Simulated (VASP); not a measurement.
Here is a VASP 6.6.1 calculation.

File INCAR:

```
SYSTEM = Cu2O
PREC     = Accurate       ! precision mode
ENCUT    = 600            ! plane-wave cutoff, eV
EDIFF    = 1E-7           ! SCF threshold, eV
ISMEAR   = -1             ! smearing method
SIGMA    = 0.05           ! smearing width, eV
LREAL    = .False.        ! projectors in reciprocal space
LASPH    = .True.         ! aspherical terms in the spheres
NELM     = 100            ! most SCF steps
ALGO     = Fast           ! electronic algorithm
ISIF     = 3              ! what is computed and relaxed
LWAVE    = .False.        ! write WAVECAR
LCHARG   = .False.        ! write CHGCAR
GGA      = PS             ! functional
IVDW     = 13             ! dispersion correction
IBRION   = 2              ! ionic algorithm
NSW      = 40             ! ionic steps
EDIFFG   = -0.01          ! ionic threshold
```

The input KPOINTS:

```
regular mesh
0
Gamma
  6 6 6
  0 0 0
```

POSCAR

```
Cu2O
1.0
    4.2600000000      0.0000000000      0.0000000000
    0.0000000000      4.2600000000      0.0000000000
    0.0000000000      0.0000000000      4.2600000000
Cu O
4 2
Direct
    0.7500000000      0.2500000000      0.7500000000
    0.7500000000      0.7500000000      0.2500000000
    0.2500000000      0.7500000000      0.7500000000
    0.2500000000      0.2500000000      0.2500000000
    0.5000000000      0.5000000000      0.5000000000
    0.0000000000      0.0000000000      0.0000000000
```

Potentials or basis: VASP PAW PBE potentials, release 64 (Cu, O).

Run with:

```bash
$ cat potpaw_PBE.64/Cu/POTCAR potpaw_PBE.64/O/POTCAR > POTCAR
$ mpirun -np 1 vasp_std > vasp.out
```

Question: Predict the space group after relaxing (to 0.05 Å).

Answer: Pn-3m (No. 224).

Question: Estimate the relaxed cell.

Answer: a = 4.207 Å, b = 4.207 Å, c = 4.207 Å, α = 90.00°, β = 90.00°, γ = 90.00°.

Final structure:
```
Cu O
1.0
     4.20671    0.00000    0.00000
     0.00000    4.20671    0.00000
     0.00000    0.00000    4.20671
Cu O
4 2
Direct
  0.75000 0.25000 0.75000
  0.75000 0.75000 0.25000
  0.25000 0.75000 0.75000
  0.25000 0.25000 0.25000
  0.50000 0.50000 0.50000
  0.00000 0.00000 0.00000
```

The PBEsol+D4 cell relaxation behind this (6 atoms in its input) took 2.7 min of wall time on one MPI rank of Intel Xeon Platinum 8488C (Sapphire Rapids). The host was shared with other jobs.
